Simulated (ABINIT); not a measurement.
BaMoO3:

```
Ba Mo O
1.0
     4.04840    0.00000    0.00000
     0.00000    4.04840    0.00000
     0.00000    0.00000    4.04840
Ba Mo O
1 1 3
Direct
  0.50000 0.50000 0.50000
  0.00000 0.00000 0.00000
  0.50000 0.00000 0.00000
  0.00000 0.00000 0.50000
  0.00000 0.50000 0.00000
```

The cell comes from a database or a generator and needn't be the stable form of this composition.

Base run:

- Program: ABINIT 10.8.3 (patched build)
- Functional: PBEsol
- Potentials or basis: PseudoDojo NC SR PBEsol v0.4.1 standard
- Cutoff: 980 eV
- k mesh: 5 × 5 × 5
- Occupations: fermi-dirac, width 0.05 eV
- Spin: no spin polarisation

Its results: pressure -6.1 GPa.

Problem. The run is repeated on the same cell with these changes: k mesh from 5 × 5 × 5 to 8 × 8 × 8, shifted. What comes out?

Solution. Pressure -5.7 GPa.

Caveats: the cutoff is short for stress, so the pressure is rough; this set's barium file shifts pressures by 1 GPa against other sets; this release of the barium file is off.

Of two timed runs behind this (inputs of 5 atoms), the shorter took 54 s of wall time and the longer 4.4 min, on one thread of Arm Neoverse V2. For example: PBEsol single point, 54 s. The hosts were shared with other jobs, which can slow a run.
